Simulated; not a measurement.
# SnPt3 (Pm-3m): notebook

Runs on SnPt3. Level: PBEsol. Tasks: single point.

Program: an electronic-structure code. These are calculated values, not measurements. Logs are shortened: lines on timing, memory, paths and dates and some standing lists are left out, and cuts for length are marked.

## (1) The crystal as given

Symmetry: Pm-3m, No. 221, cubic system. The conventional cell has a = 4.000 Å, b = 4.000 Å, c = 4.000 Å, α = 90.00°, β = 90.00°, γ = 90.00°. Pt (site symmetry 4/mmm) has 8 Pt at 2.83 Å and 4 Sn at 2.83 Å as nearest neighbours. Around Sn (site symmetry m-3m) lie 12 Pt at 2.83 Å.

## (2) Single point, PBEsol, 15.04 Å³/atom (volume scaled by 0.94)

Input file input.yaml:

```yaml
crystal:
  lattice:
    - [3.9183444349, 0.0, 0.0]
    - [0.0, 3.9183444349, 0.0]
    - [0.0, 0.0, 3.9183444349]
  atoms:
    - { symbol: Pt, position: [0.5, 0.5, 0.0] }
    - { symbol: Pt, position: [0.5, 0.0, 0.5] }
    - { symbol: Pt, position: [0.0, 0.5, 0.5] }
    - { symbol: Sn, position: [0.0, 0.0, 0.0] }
kpoints:
  mp_grid: { grid: [7, 7, 7] }
scf:
  occupations: { method: fermi_dirac, width: 0.05 }
hamiltonian:
  xc: pbesol
  pseudopotentials: { kind: all_electron, lapw: { basis_error: 0.001 } }
output:
  forces: true
  stress: true
  eigenvalues: true
```

Potentials or basis: all-electron LAPW, scalar-relativistic.

On the command line:

```sh
$ dft run input.yaml --threads 2 --pin off --max-ram 8192MiB --backend cpu --events-out ev --progress --plain --runs-dir out
```

Output:

```text
Warning: RAYON_NUM_THREADS=2 ignored (pool sized by the plan → 2); use --threads N
LAPW: plane waves up to 8.430 Å⁻¹, error target 1.0e-3 eV per atom; small_component_spin mean_spin; Sn in spheres of 1.385 Å, 22 of its electrons in bands, Dirac shells []; Pt in spheres of 1.385 Å, 42 of its electrons in bands, Dirac shells [] (how accurate: hamiltonian.pseudopotentials.lapw.basis_error, Limitations)
Engine: dft, aarch64-unknown-linux-gnu
Pseudopotentials: kind: all_electron
Pseudopotential: Pt, LAPW, valence charge 42, lapw/all_electron/scalar/gaussian/Pt, Koelling and Harmon's equation, gaussian nucleus
Pseudopotential: Sn, LAPW, valence charge 22, lapw/all_electron/scalar/gaussian/Sn, Koelling and Harmon's equation, gaussian nucleus
Functional definition: PBEsol
  exchange = pbesol_x
  correlation = pbesol_c
Crystal: 4 atoms, lattice volume = 60.160 Å³
Basis set: ecut = 270.77950058995697 eV, 619 PW (Γ), exchange–correlation at level 2
Bands: 89, of which v1, the nominal top of the filled ones, is band 74 counted from 1 (73 counted from 0)
Symmetry: 48 space group operations
Space group: Pm-3m (ITA 221), of the structure as read, at distance tolerance 3.9e-5 Å
k-points: 20 of 343
Non-local potential: Pt, projectors of the file, none
Non-local potential: Sn, projectors of the file, none
Initial density: superposition of atomic densities (chi_scale 0.1, normalization cell, long waves kept (reshape's long-wave potential 0.00 eV rms))
Initial wavefunctions: plane waves of lowest kinetic energy (no species holds an atomic orbital)
Functional: x = pbesol(κ = 0.804, μ = 0.12345679012345678), c = pbesol(β = 0.046)
iter 1 solved again at ethr=1.41e-4 eV; its pass at ethr=1.00e-1 eV (dr2=2.08e-1 eV) is discarded
SCF iter   1: F=—  HF=-1670471.789067 eV  |F-HF|=—  |Δ(HF+E_count)|=         —  Δρ=2.61e-2  dr2=2.09e-1  ethr=1.41e-4  ⟨swp⟩=3.0  Hψ=11236  notcnv=0
preconditioner: auto → Resta (q_TF=auto, 3.170 Å⁻¹)  ε∞=4.2  [insulator: Δε(μ)=0.182 eV  Ē_g=17.642 eV  σ=0.050 eV  W_gap=0.72  n_scr=26 (ndim 8)  ℏωp=31.8 eV  f_vac=0.000  D(μ)=0.68/eV (n_scr^D=0)  ε∞_Penn≈4.2]
SCF iter   2: F=—  HF=-1670471.008304 eV  |F-HF|=—  |Δ(HF+E_count)|=   7.81e-1  Δρ=1.23e-2  dr2=1.96e-1  ethr=1.41e-4  ⟨swp⟩=2.2  Hψ=5512  notcnv=0
SCF iter   3: F=—  HF=-1670470.869973 eV  |F-HF|=—  |Δ(HF+E_count)|=   1.38e-1  Δρ=7.77e-3  dr2=4.22e-2  ethr=1.33e-4  ⟨swp⟩=2.0  Hψ=5393  notcnv=0
SCF iter   4: F=—  HF=-1670470.852377 eV  |F-HF|=—  |Δ(HF+E_count)|=         —  Δρ=3.19e-3  dr2=9.31e-3  ethr=2.85e-5  ⟨swp⟩=2.0  Hψ=5222  notcnv=0
the basis was enlarged: its passes take 801.9 KiB over the memory plan, 2 of 2 planned eigensolver slots
SCF iter   5: F=—  HF=-1670470.849903 eV  |F-HF|=—  |Δ(HF+E_count)|=   2.47e-3  Δρ=1.16e-3  dr2=9.88e-4  ethr=6.29e-6  ⟨swp⟩=2.0  Hψ=5210  notcnv=0
iter 6 solved again at ethr=2.46e-8 eV; its pass at ethr=6.67e-7 eV (dr2=3.64e-5 eV) is discarded
SCF iter   6: F=—  HF=-1670470.849946 eV  |F-HF|=—  |Δ(HF+E_count)|=   4.28e-5  Δρ=1.99e-4  dr2=3.63e-5  ethr=2.46e-8  ⟨swp⟩=2.0  Hψ=8838  notcnv=0
SCF iter   7: F=—  HF=-1670470.849881 eV  |F-HF|=—  |Δ(HF+E_count)|=   6.50e-5  Δρ=1.22e-4  dr2=8.51e-6  ethr=2.45e-8  ⟨swp⟩=2.0  Hψ=5209  notcnv=0
SCF iter   8: F=—  HF=-1670470.849881 eV  |F-HF|=—  |Δ(HF+E_count)|=   2.70e-7  Δρ=2.57e-5  dr2=4.49e-7  ethr=5.75e-9  ⟨swp⟩=2.0  Hψ=5209  notcnv=0
SCF iter   9: F=-1670470.849881 eV  HF=-1670470.849881 eV  |F-HF|=7.22e-9  |Δ(HF+E_count)|=   2.89e-7  Δρ=4.57e-6  dr2=1.04e-8  ethr=3.03e-10  ⟨swp⟩=2.0  Hψ=5209  notcnv=0
SCF 1 converged in 9 iterations: F = -1670470.849881 eV  dr2 = 1.04e-8
SCF converged after 9 iterations
Free energy (F): -1670470.849881 eV
Harris-Foulkes:  -1670470.849881 eV  (|F-HF|=7.22e-9)
Internal energy: -1670470.845485 eV  (E = F + TS)
E sigma→0 (E₀):  -1670470.847683 eV
Entropy (-TS):   -0.004397 eV (-1.099 meV/atom)
Fermi energy:    28.925301 eV
--- Per-component energies (eV) ---
  E_band       = -10341.671107
  E_kinetic    = 1882744.586913
  E_xc         = -33091.750266
  E_electrostatic = -3520123.682132  (all electrons and nuclei)
  E_smearing   = -0.004397  (= −TS)
  E_closure    = 0.000000  (closes the sum)
  E_atoms      = -1670444.343064  (free atoms, spherical and without spin; not in F)
  Σ components = -1670470.849881   (vs F -1670470.849881, Δ=0.00e0)
  Basis errors (estimates in eV, not in F): energy 2.1e-4 per atom: plane waves 1.6e-4 (1.2e-4 summed), levels above the bands 2.7e-137, relativity 5.7e-8, radial functions 4.3e-5, core shells 1.1e-7; eigenvalues (radial functions only) 1.9e-6; not estimated: angular momenta, meshes, grids; target (lapw.basis_error) 1.0e-3; muffin-tin radii Sn 1.385 Å, Pt 1.385 Å
--- Forces (eV/Å), atoms counted from 1 ---
  atom   1  Pt    -0.00000000    -0.00000000     0.00000000
  atom   2  Pt    -0.00000000     0.00000000     0.00000000
  atom   3  Pt    -0.00000000     0.00000000     0.00000000
  atom   4  Sn    -0.00000000     0.00000000    -0.00000000
  max |Σ_I F_I| component: 4.01e-30 eV/Å
--- Stress (GPa, compression-positive) ---
       18.165436      -0.000000       0.000000
       -0.000000      18.165436       0.000000
        0.000000       0.000000      18.165436
  P = ⅓ Tr σ = 18.1654 GPa (181.654 kbar)
--- Band table (eV; the first three rows and the last of 20) ---
  k-point 0: bands = ["-274.4285", "-274.4285", "-274.4285", "-274.4276", "-274.4276", "-274.4276", "-274.4139", "-274.4139", "-274.4139", "-274.4139", "-274.4139", "-274.4139", "-274.3604", "-274.3604", "-274.3604", "-100.9785", "-69.9008", "-69.8665", "-69.8665", "-56.8271", "-56.8271", "-56.8271", "-38.3845", "-38.3825", "-38.3825", "-38.3825", "-38.3824", "-38.3824", "-38.3806", "-38.3806", "-38.3806", "-38.3797", "-38.3797", "-38.3797", "-38.3430", "-38.3430", "-38.3430", "-38.3424", "-38.3424", "-38.3424", "-38.3224", "-38.3224", "-38.3224", "-24.2841", "-24.2841", "-24.2841", "-24.1096", "-24.1096", "-24.1096", "-23.9425", "-23.9425", "-23.9425", "6.7235", "6.7235", "6.7435", "6.7435", "6.7435", "16.0451", "20.9526", "22.4968", "22.4968", "22.5698", "22.5698", "22.5698", "25.9457", "25.9457", "25.9457", "27.3000", "27.3000", "27.3000", "27.4800", "27.4800", "28.4197", "29.0199", "29.0199", "29.0199", "32.3058", "35.5739", "35.5739", "36.6999", "36.6999", "36.6999", "38.9155", "38.9155", "38.9155", "42.0263", "45.6601", "45.6601", "46.7354"]
  k-point 1: bands = ["-274.4285", "-274.4285", "-274.4285", "-274.4276", "-274.4276", "-274.4276", "-274.4139", "-274.4139", "-274.4139", "-274.4139", "-274.4139", "-274.4139", "-274.3604", "-274.3604", "-274.3604", "-100.9785", "-69.8993", "-69.8680", "-69.8665", "-56.8271", "-56.8271", "-56.8271", "-38.3844", "-38.3825", "-38.3824", "-38.3824", "-38.3824", "-38.3824", "-38.3806", "-38.3806", "-38.3806", "-38.3797", "-38.3797", "-38.3797", "-38.3430", "-38.3430", "-38.3430", "-38.3425", "-38.3425", "-38.3424", "-38.3224", "-38.3224", "-38.3224", "-24.2750", "-24.2750", "-24.2695", "-24.1123", "-24.1123", "-24.1104", "-23.9591", "-23.9493", "-23.9493", "6.7280", "6.7346", "6.7442", "6.7480", "6.7480", "16.2913", "21.1114", "22.2977", "22.6274", "22.6440", "22.6440", "22.7104", "25.4367", "25.4367", "25.8272", "26.3519", "27.3967", "27.4217", "27.4217", "27.4620", "28.1682", "29.0207", "29.3971", "29.3971", "32.5376", "35.2498", "35.5073", "36.8489", "36.8489", "38.0051", "38.1694", "38.9680", "38.9680", "42.3150", "45.4180", "46.3113", "46.3113"]
  k-point 2: bands = ["-274.4285", "-274.4285", "-274.4285", "-274.4276", "-274.4276", "-274.4276", "-274.4139", "-274.4139", "-274.4139", "-274.4139", "-274.4139", "-274.4139", "-274.3604", "-274.3604", "-274.3604", "-100.9785", "-69.8953", "-69.8721", "-69.8665", "-56.8271", "-56.8271", "-56.8271", "-38.3842", "-38.3828", "-38.3824", "-38.3824", "-38.3824", "-38.3822", "-38.3806", "-38.3805", "-38.3805", "-38.3799", "-38.3799", "-38.3798", "-38.3430", "-38.3429", "-38.3429", "-38.3425", "-38.3425", "-38.3424", "-38.3224", "-38.3224", "-38.3224", "-24.2515", "-24.2515", "-24.2290", "-24.1208", "-24.1208", "-24.1120", "-24.0042", "-23.9651", "-23.9651", "6.7382", "6.7460", "6.7582", "6.7582", "6.7596", "17.0009", "21.1355", "21.9269", "22.7719", "22.8023", "22.8023", "23.3065", "24.8935", "24.8935", "25.3285", "25.5497", "26.7641", "26.8620", "26.8620", "27.1943", "27.6886", "29.0225", "30.7678", "30.7678", "31.6746", "35.3454", "36.2077", "36.2077", "36.7276", "37.0883", "39.8628", "40.0470", "40.0470", "43.0361", "44.5852", "45.6403", "45.6403"]
  k-point 19: bands = ["-274.4285", "-274.4285", "-274.4285", "-274.4276", "-274.4276", "-274.4276", "-274.4139", "-274.4139", "-274.4139", "-274.4139", "-274.4139", "-274.4139", "-274.3604", "-274.3604", "-274.3604", "-100.9785", "-69.8790", "-69.8773", "-69.8773", "-56.8272", "-56.8272", "-56.8272", "-38.3833", "-38.3833", "-38.3833", "-38.3832", "-38.3832", "-38.3806", "-38.3806", "-38.3806", "-38.3799", "-38.3799", "-38.3799", "-38.3797", "-38.3442", "-38.3441", "-38.3441", "-38.3414", "-38.3414", "-38.3413", "-38.3236", "-38.3218", "-38.3218", "-24.3355", "-24.2723", "-24.2713", "-24.2713", "-24.0037", "-24.0037", "-24.0010", "-23.9371", "-23.9371", "6.7271", "6.7271", "6.7275", "6.8037", "6.8037", "18.6137", "21.6315", "21.9782", "21.9782", "24.2359", "24.2669", "24.2669", "24.5741", "24.6605", "24.6605", "26.0341", "26.0880", "26.0880", "26.6846", "26.6846", "27.5881", "28.5241", "28.5880", "28.5880", "30.4093", "32.8354", "32.8354", "33.6989", "41.0820", "41.0820", "41.2667", "42.1375", "43.0228", "43.3703", "43.3703", "45.3047", "45.3047"]
```

Run time: 26 s. Hardware: 2 threads of Arm Neoverse V1, shared host; peak memory 0.56 GiB.

Results:

- Free energy: -1670470.8499 eV
- Pressure: 18.2 GPa
- Band gap on the k mesh: none (metal or under the smearing width)

## (3) Single point, PBEsol, 15.36 Å³/atom (volume scaled by 0.96)

input.yaml: that of step 2 with these lines changed.

```diff
@@ -2,5 +2,5 @@
   lattice:
-    - [3.9183444349, 0.0, 0.0]
-    - [0.0, 3.9183444349, 0.0]
-    - [0.0, 0.0, 3.9183444349]
+    - [3.9459393189, 0.0, 0.0]
+    - [0.0, 3.9459393189, 0.0]
+    - [0.0, 0.0, 3.9459393189]
   atoms:
```

Potentials or basis: all-electron LAPW, scalar-relativistic.

On the command line:

```sh
$ dft run input.yaml --threads 2 --pin off --max-ram 8192MiB --backend cpu --events-out ev --progress --plain --runs-dir out
```

Wall time 26 s (2 threads of Arm Neoverse V1, shared host); peak memory 0.55 GiB.

Results (log left out):

| Property | Result |
| --- | --- |
| Free energy | -1670470.9687 eV |
| Pressure | 11.7 GPa |
| Band gap on the k mesh | none (metal or under the smearing width) |

## (4) Single point, PBEsol, 15.68 Å³/atom (volume scaled by 0.98)

input.yaml: that of step 3 with these lines changed.

```diff
@@ -2,5 +2,5 @@
   lattice:
-    - [3.9459393189, 0.0, 0.0]
-    - [0.0, 3.9459393189, 0.0]
-    - [0.0, 0.0, 3.9459393189]
+    - [3.9731535535, 0.0, 0.0]
+    - [0.0, 3.9731535535, 0.0]
+    - [0.0, 0.0, 3.9731535535]
   atoms:
```

On the command line:

```sh
$ dft run input.yaml --threads 2 --pin off --max-ram 8192MiB --backend cpu --events-out ev --progress --plain --runs-dir out
```

It took 26 s on 2 threads of Arm Neoverse V1, shared host; peak memory 0.55 GiB.

The run converged. Its results:

| Item | Value |
| --- | --- |
| Free energy | -1670471.0392 eV |
| Pressure | 6.0 GPa |
| Band gap on the k mesh | none (metal or under the smearing width) |

## (5) Single point, PBEsol, 16.00 Å³/atom

input.yaml: that of step 4 with these lines changed.

```diff
@@ -2,5 +2,5 @@
   lattice:
-    - [3.9731535535, 0.0, 0.0]
-    - [0.0, 3.9731535535, 0.0]
-    - [0.0, 0.0, 3.9731535535]
+    - [4.0, 0.0, 0.0]
+    - [0.0, 4.0, 0.0]
+    - [0.0, 0.0, 4.0]
   atoms:
```

On the command line:

```sh
$ dft run input.yaml --threads 2 --pin off --max-ram 8192MiB --backend cpu --events-out ev --progress --plain --runs-dir out
```

Wall time 26 s (2 threads of Arm Neoverse V1, shared host); peak memory 0.56 GiB.

It converged, with:

```
Free energy            : -1670471.0670 eV
Pressure               : 1.0 GPa
Band gap on the k mesh : none (metal or under the smearing width)
```

## (6) Single point, PBEsol, 16.32 Å³/atom (volume scaled by 1.02)

input.yaml: that of step 5 with these lines changed.

```diff
@@ -2,5 +2,5 @@
   lattice:
-    - [4.0, 0.0, 0.0]
-    - [0.0, 4.0, 0.0]
-    - [0.0, 0.0, 4.0]
+    - [4.0264908382, 0.0, 0.0]
+    - [0.0, 4.0264908382, 0.0]
+    - [0.0, 0.0, 4.0264908382]
   atoms:
```

Potentials or basis: all-electron LAPW, scalar-relativistic.

On the command line:

```sh
$ dft run input.yaml --threads 2 --pin off --max-ram 8192MiB --backend cpu --events-out ev --progress --plain --runs-dir out
```

It took 26 s on 2 threads of Arm Neoverse V1, shared host; peak memory 0.56 GiB.

The run converged. Its results:

- Free energy: -1670471.0572 eV
- Pressure: -3.4 GPa
- Band gap on the k mesh: none (metal or under the smearing width)

## (7) Single point, PBEsol, 16.64 Å³/atom (volume scaled by 1.04)

input.yaml: that of step 6 with these lines changed.

```diff
@@ -2,5 +2,5 @@
   lattice:
-    - [4.0264908382, 0.0, 0.0]
-    - [0.0, 4.0264908382, 0.0]
-    - [0.0, 0.0, 4.0264908382]
+    - [4.0526376153, 0.0, 0.0]
+    - [0.0, 4.0526376153, 0.0]
+    - [0.0, 0.0, 4.0526376153]
   atoms:
```

On the command line:

```sh
$ dft run input.yaml --threads 2 --pin off --max-ram 8192MiB --backend cpu --events-out ev --progress --plain --runs-dir out
```

Wall time 26 s (2 threads of Arm Neoverse V1, shared host); peak memory 0.55 GiB.

The run converged. Its results:

* Free energy: -1670471.0142 eV
* Pressure: -7.3 GPa
* Band gap on the k mesh: none (metal or under the smearing width)

## (8) Single point, PBEsol, 16.96 Å³/atom (volume scaled by 1.06)

input.yaml: that of step 7 with these lines changed.

```diff
@@ -2,5 +2,5 @@
   lattice:
-    - [4.0526376153, 0.0, 0.0]
-    - [0.0, 4.0526376153, 0.0]
-    - [0.0, 0.0, 4.0526376153]
+    - [4.0784512897, 0.0, 0.0]
+    - [0.0, 4.0784512897, 0.0]
+    - [0.0, 0.0, 4.0784512897]
   atoms:
```

On the command line:

```sh
$ dft run input.yaml --threads 2 --pin off --max-ram 8192MiB --backend cpu --events-out ev --progress --plain --runs-dir out
```

Wall time 26 s (2 threads of Arm Neoverse V1, shared host); peak memory 0.56 GiB.

It converged, with:

```
Free energy            : -1670470.9420 eV
Pressure               : -10.7 GPa
Band gap on the k mesh : none (metal or under the smearing width)
```

## (9) The reference run

An earlier run on the cell as given: functional PBEsol; potentials or basis all-electron LAPW, scalar-relativistic; cutoff 258 eV (chosen from the basis error); basis error allowed 0.001 eV/atom; k mesh 7 × 7 × 7; occupations fermi-dirac, width 0.05 eV; no spin polarisation.

* Pressure: 1.0 GPa
* Band gap on the k mesh: none (metal or under the smearing width)
